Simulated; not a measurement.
Rb3LuP2O8, one structure, two calculations

Cell: a Materials Project structure (computed, not necessarily an observed phase), atoms as given.

Space group P-3m1 (No. 164); a = 5.6142, c = 8.0569 Å, γ = 120.00°.

```csv
site,Wyckoff,site symmetry,x,y,z
Rb1,1b,-3m.,0.0000,0.0000,0.5000
Rb2,2d,3m.,0.3333,0.6667,0.2555
Lu,1a,-3m.,0.0000,0.0000,0.0000
P,2d,3m.,0.3333,0.6667,0.7799
O7,6i,.m.,0.6327,0.8164,0.8454
O13,2d,3m.,0.3333,0.6667,0.5921
```

One atom of each set is listed.

First run. Method: Kohn–Sham DFT, PBE, plane waves and PAW, scalar-relativistic, 420 eV cutoff, Γ-centred 5×5×3 k-points, Fermi–Dirac smearing 0.02 eV.

| site | V_zz (10²¹ V/m²) | η |
| --- | --- | --- |
| Rb1 | 0.23 | 0.00 |
| Rb2 | -0.20 | 0.00 |
| Lu | 7.51 | 0.00 |
| P | -2.27 | 0.00 |
| O7 | 8.70 | 0.02 |
| O13 | 7.21 | 0.00 |

Second run. The same atoms and settings, except that spin–orbit coupling is included (fully relativistic PAW files).

Task: What does the second run give?

Result: 

| site | V_zz | η | change of V_zz |
| --- | --- | --- | --- |
| Rb1 | 0.23 | 0.00 | 0.00 |
| Rb2 | -0.21 | 0.00 | -0.01 |
| Lu | 7.62 | 0.00 | +0.11 |
| P | -2.27 | 0.00 | 0.00 |
| O7 | 8.72 | 0.02 | +0.02 |
| O13 | 7.21 | 0.00 | 0.00 |

The largest change of V_zz is on Lu, from 7.51 to 7.62. In per cent, |V_zz| changes by +1 on Lu, 0 on P, 0 on O (all sites that start above 0.5).

At this cell the PBE pressure is 5 GPa, so with PBE the cell would grow if it were relaxed. The entry's cell may itself be off. The largest force is 0.8 eV/Å, so the atoms aren't at the calculated equilibrium and relaxing them would move these values.

Of two timed runs behind this (inputs of 14 atoms), the shorter took 13 s of wall time and the longer 2.1 min, on one thread of Intel Xeon 6975P-C (Granite Rapids). Launch command: `dft run input.yaml --threads 1 --pin off --max-ram 2560MiB --backend cpu --events-out ev --progress --plain --runs-dir out`. The hosts were shared, so the times are rough. The program was a development build.
